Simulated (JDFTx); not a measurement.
# P2Ru (Pnnm) in JDFTx: reference runs

How does P2Ru come out in PBEsol? The cell is run as given.

Program: JDFTx 1.7.0 (patched build). These are calculated values, not measurements. Logs are shortened: lines on timing, memory, paths and dates and some standing lists are left out, and cuts for length are marked. The log counts tension as positive stress, the text compression.

## 1. The crystal as given

Symmetry: Pnnm, No. 58, orthorhombic system. The conventional cell has a = 5.117 Å, b = 5.891 Å, c = 2.871 Å, α = 90.00°, β = 90.00°, γ = 90.00°. Around Ru (site symmetry 2/m) lie 6 P at 2.35 to 2.37 Å. P (site symmetry m) has 1 P at 2.23 Å and 3 Ru at 2.35 to 2.37 Å as nearest neighbours.

## 2. Single point, PBEsol

Input file P2Ru.in:

```
lattice \
    9.6695396071     0.0000000000     0.0000000000 \
    0.0000000000    11.1333214632     0.0000000000 \
    0.0000000000     0.0000000000     5.4252147312
coords-type Lattice
ion Ru     0.5000000000     0.5000000000     0.5000000000 1
ion Ru     0.0000000000     0.0000000000     0.0000000000 1
ion P      0.3383000000     0.8727000000     0.5000000000 1
ion P      0.6617000000     0.1273000000     0.5000000000 1
ion P      0.8383000000     0.6273000000     0.0000000000 1
ion P      0.1617000000     0.3727000000     0.0000000000 1

ion-species pseudo/Ru.upf
ion-species pseudo/P.upf
elec-cutoff 42 336
elec-ex-corr gga-PBEsol
kpoint-folding 5 5 9
elec-smearing Fermi 0.0018374661
elec-n-bands 34
electronic-SCF nIterations 100 energyDiffThreshold 1e-09
electronic-minimize nIterations 30 energyDiffThreshold 1e-7
converge-empty-states yes
forces-output-coords Cartesian

dump-name run.$VAR
dump End Ecomponents EigStats BandEigs Kpoints Forces Stress
```

Potentials or basis: PseudoDojo-SR-PBEsol-0.4.1-standard with smoothed tails.

The run is started by

```sh
$ jdftx -c 1 -i P2Ru.in -o P2Ru.out
```

Standard output:

```text
*************** JDFTx 1.7.0 (patched build) ***************

Input parsed successfully to the following command list (including defaults):
[... the input with its defaults ...]

---------- Setting up symmetries ----------

Found 8 point-group symmetries of the bravais lattice
Found 8 space-group symmetries with basis
Applied RMS atom displacement 1.04766e-16 bohrs to make symmetries exact.

---------- Initializing the Grid ----------
R =
[      9.66954            0            0  ]
[            0      11.1333            0  ]
[            0            0      5.42521  ]
unit cell volume = 584.047
G =
[   0.649792          0          0  ]
[          0   0.564359          0  ]
[          0          0    1.15814  ]
Minimum fftbox size, Smin = [  80  92  48  ]
Chosen fftbox size, S = [  80  96  48  ]

---------- Initializing tighter grid for wavefunction operations ----------
R =
[      9.66954            0            0  ]
[            0      11.1333            0  ]
[            0            0      5.42521  ]
unit cell volume = 584.047
G =
[   0.649792          0          0  ]
[          0   0.564359          0  ]
[          0          0    1.15814  ]
Minimum fftbox size, Smin = [  60  68  32  ]
Chosen fftbox size, S = [  60  70  32  ]

---------- Exchange Correlation functional ----------
Initalized PBEsol GGA exchange.
Initalized PBEsol GGA correlation.

---------- Setting up pseudopotentials ----------
Width of ionic core gaussian charges (only for fluid interactions / plotting) set to 0

Reading pseudopotential file 'pseudo/Ru.upf':
  'Ru' pseudopotential, 'PBESOL' functional
  Generated using ONCVPSP code by D. R. Hamann
  16 valence electrons, 4 orbitals, 6 projectors, 1001 radial grid points, with lMax = 2
    4S    l: 0   occupation:  2.0   eigenvalue: -2.804534
    4P    l: 1   occupation:  6.0   eigenvalue: -1.704433
    4D    l: 2   occupation:  7.0   eigenvalue: -0.191717
    5S    l: 0   occupation:  1.0   eigenvalue: -0.156874
  Core radius for overlap checks: 1.34 bohrs.

Reading pseudopotential file 'pseudo/P.upf':
  'P' pseudopotential, 'PBESOL' functional
  Generated using ONCVPSP code by D. R. Hamann
  5 valence electrons, 2 orbitals, 6 projectors, 1001 radial grid points, with lMax = 2
    3S    l: 0   occupation:  2.0   eigenvalue: -0.511448
    3P    l: 1   occupation:  3.0   eigenvalue: -0.201377
  Core radius for overlap checks: 1.66 bohrs.

Initialized 2 species with 6 total atoms.

Folded 1 k-points by 5x5x9 to 225 k-points.

---------- Setting up k-points, bands, fillings ----------
Reduced to 45 k-points under symmetry.
Computing the number of bands and number of electrons
Calculating initial fillings.
nElectrons:  52.000000   nBands: 34   nStates: 45

----- Setting up reduced wavefunction bases (one per k-point) -----
average nbasis = 7592.627 , ideal nbasis = 7593.035

---------- Setting up ewald sum ----------
Optimum gaussian width for ewald sums = 2.473816 bohr.
Real space sum over 1053 unit cells with max indices [  4  4  6  ]
Reciprocal space sum over 2805 terms with max indices [  7  8  5  ]

---------- Allocating electronic variables ----------
Initializing wave functions:  linear combination of atomic orbitals
Ru pseudo-atom occupations:   s ( 2 0 )  p ( 6 )  d ( 8 )
P pseudo-atom occupations:   s ( 2 )  p ( 3 )
	FillingsUpdate:  mu: +0.592221039  nElectrons: 52.000000
LCAOMinimize: Iter:   0  F: -214.0899992387238910  |grad|_K:  2.044e-02  alpha:  1.000e+00
	FillingsUpdate:  mu: +1.036658876  nElectrons: 52.000000
LCAOMinimize: Iter:   1  F: -214.5270323955353149  |grad|_K:  1.279e-02  alpha:  4.457e-01  linmin:  2.367e-01  cgtest: -1.553e+00
LCAOMinimize: 	Bad step direction: g.d > 0.
[... 19 lines of inner loops ...]
LCAOMinimize: Iter:   8  F: -216.8278851651050161  |grad|_K:  8.978e-07  alpha:  4.496e-01  linmin: -5.110e-05  cgtest:  1.564e-03
	FillingsUpdate:  mu: +0.544557021  nElectrons: 52.000000
LCAOMinimize: Iter:   9  F: -216.8278851750980891  |grad|_K:  5.344e-08  alpha:  4.025e-01  linmin: -4.807e-04  cgtest: -4.794e-03
LCAOMinimize: Converged (|Delta F|<1.000000e-06 for 2 iters).

-------- Electronic minimization -----------
Will mix electronic density at each iteration.
	FillingsUpdate:  mu: +0.544557021  nElectrons: 52.000000
	FillingsUpdate:  mu: +0.533234537  nElectrons: 52.000000
SCF: Cycle:  0   F: -217.130986476981974   dF: -3.031e-01   |Residual|: 1.990e-01   |deigs|: 1.796e-02
	FillingsUpdate:  mu: +0.513815146  nElectrons: 52.000000
SCF: Cycle:  1   F: -217.161787111171407   dF: -3.080e-02   |Residual|: 9.968e-02   |deigs|: 2.632e-02
	FillingsUpdate:  mu: +0.518873671  nElectrons: 52.000000
SCF: Cycle:  2   F: -217.174296785317352   dF: -1.251e-02   |Residual|: 5.909e-02   |deigs|: 9.415e-03
	FillingsUpdate:  mu: +0.514837750  nElectrons: 52.000000
SCF: Cycle:  3   F: -217.176366018324160   dF: -2.069e-03   |Residual|: 1.093e-02   |deigs|: 5.772e-03
	FillingsUpdate:  mu: +0.515917938  nElectrons: 52.000000
SCF: Cycle:  4   F: -217.176458687213170   dF: -9.267e-05   |Residual|: 5.512e-03   |deigs|: 1.667e-03
	FillingsUpdate:  mu: +0.515605095  nElectrons: 52.000000
SCF: Cycle:  5   F: -217.176490468481830   dF: -3.178e-05   |Residual|: 6.768e-04   |deigs|: 4.800e-04
	FillingsUpdate:  mu: +0.515571509  nElectrons: 52.000000
SCF: Cycle:  6   F: -217.176492143683618   dF: -1.675e-06   |Residual|: 3.117e-04   |deigs|: 6.581e-05
	FillingsUpdate:  mu: +0.515586097  nElectrons: 52.000000
SCF: Cycle:  7   F: -217.176492768330718   dF: -6.246e-07   |Residual|: 1.348e-04   |deigs|: 2.073e-05
	FillingsUpdate:  mu: +0.515595373  nElectrons: 52.000000
SCF: Cycle:  8   F: -217.176493059899030   dF: -2.916e-07   |Residual|: 4.789e-05   |deigs|: 1.591e-05
	FillingsUpdate:  mu: +0.515599470  nElectrons: 52.000000
SCF: Cycle:  9   F: -217.176493182074523   dF: -1.222e-07   |Residual|: 1.653e-05   |deigs|: 8.715e-06
	FillingsUpdate:  mu: +0.515599565  nElectrons: 52.000000
SCF: Cycle: 10   F: -217.176493241075178   dF: -5.900e-08   |Residual|: 1.075e-05   |deigs|: 7.378e-06
	FillingsUpdate:  mu: +0.515598301  nElectrons: 52.000000
SCF: Cycle: 11   F: -217.176493265392708   dF: -2.432e-08   |Residual|: 1.366e-05   |deigs|: 5.423e-06
	FillingsUpdate:  mu: +0.515599246  nElectrons: 52.000000
SCF: Cycle: 12   F: -217.176493279811297   dF: -1.442e-08   |Residual|: 2.966e-06   |deigs|: 9.667e-06
	FillingsUpdate:  mu: +0.515599386  nElectrons: 52.000000
SCF: Cycle: 13   F: -217.176493284459866   dF: -4.649e-09   |Residual|: 1.555e-06   |deigs|: 5.235e-06
	FillingsUpdate:  mu: +0.515599100  nElectrons: 52.000000
SCF: Cycle: 14   F: -217.176493287141966   dF: -2.682e-09   |Residual|: 4.853e-06   |deigs|: 6.178e-06
	FillingsUpdate:  mu: +0.515599360  nElectrons: 52.000000
SCF: Cycle: 15   F: -217.176493288136015   dF: -9.940e-10   |Residual|: 2.086e-06   |deigs|: 3.591e-06
	FillingsUpdate:  mu: +0.515599257  nElectrons: 52.000000
SCF: Cycle: 16   F: -217.176493288705927   dF: -5.699e-10   |Residual|: 2.713e-06   |deigs|: 4.306e-06
SCF: Converged (|Delta E|<1.000000e-09 for 2 iters).

Setting wave functions to eigenvectors of Hamiltonian
Converging empty states (this may take a while):
EmptyStates: None of the convergence criteria satisfied.
|deigs|: 4.510e-05

# Stress tensor in Cartesian coordinates [Eh/a0^3]:
[  6.85911e-05            0            0  ]
[            0  8.16765e-05            0  ]
[            0            0  5.58069e-05  ]

# Ionic positions in lattice coordinates:
ion Ru   0.500000000000000   0.500000000000000   0.500000000000000 1
ion Ru   0.000000000000000   0.000000000000000   0.000000000000000 1
ion P   0.338300000000000   0.872700000000000   0.500000000000000 1
ion P   0.661700000000000   0.127300000000000   0.500000000000000 1
ion P   0.838300000000000   0.627300000000000   0.000000000000000 1
ion P   0.161700000000000   0.372700000000000   0.000000000000000 1

# Forces in Cartesian coordinates:
force Ru   0.000000000000000   0.000000000000000   0.000000000000000 1
force Ru   0.000000000000000   0.000000000000000   0.000000000000000 1
force P  -0.002145262070764  -0.002142528915008   0.000000000000000 1
force P   0.002145262070764   0.002142528915008   0.000000000000000 1
force P  -0.002145262070764   0.002142528915008   0.000000000000000 1
force P   0.002145262070764  -0.002142528915008   0.000000000000000 1

# Energy components:
   Eewald =     -161.5807603412825983
       EH =       54.1972491704073818
     Eloc =     -175.1431745900929684
      Enl =       19.4031079427568258
      Exc =      -42.3358238287410202
 Exc_core =       12.7110470140693916
       KE =       75.5718639866910848
-------------------------------------
     Etot =     -217.1764906461918940
       TS =        0.0000026425140353
-------------------------------------
        F =     -217.1764932887059274

IonicMinimize: Iter:   0  F: -217.176493288705927  |grad|_K:  1.429e-03
IonicMinimize: None of the convergence criteria satisfied after 0 iterations.

#--- Lowdin population analysis ---
# oxidation-state Ru +0.040 +0.040
# oxidation-state P +0.103 +0.103 +0.103 +0.103

Dumping 'run.eigStats' ...
	eMin: -2.146604 at state 0 ( [ +0.000000 +0.000000 +0.000000 ] spin 0 )
	HOMO: +0.502012 at state 12 ( [ +0.000000 +0.400000 +0.222222 ] spin 0 )
	mu  : +0.515599
	LUMO: +0.525664 at state 2 ( [ +0.000000 +0.000000 +0.222222 ] spin 0 )
	eMax: +0.762335 at state 5 ( [ +0.000000 +0.200000 +0.000000 ] spin 0 )
	HOMO-LUMO gap: +0.023652
	Optical gap  : +0.036432 at state 7 ( [ +0.000000 +0.200000 +0.222222 ] spin 0 )
WARNING: the last solve of the electrons (or of bands or displaced states from it) ended unconverged.
Done!
```

Run time: 11 min. Hardware: 1 thread of Arm Neoverse V1, shared host; peak memory 0.83 GiB.

Results:

- Free energy: -5909.6734 eV
- Pressure: -2.0 GPa
- Largest force: 0.156 eV/Å
- Band gap on the k mesh: 0.64 eV, indirect (least direct gap 0.99 eV)

Forces on the atoms (eV/Å):
```
Ru   0.000  0.000  0.000
Ru   0.000  0.000  0.000
P   -0.110 -0.110  0.000
P    0.110  0.110  0.000
P   -0.110  0.110  0.000
P    0.110 -0.110  0.000
```

Caveat: the empty levels aren't tightly converged; an odd mesh through Γ misses points on the zone boundary, where band edges often lie. Expect the measured gap to be larger: semilocal functionals such as PBEsol lack the derivative discontinuity.
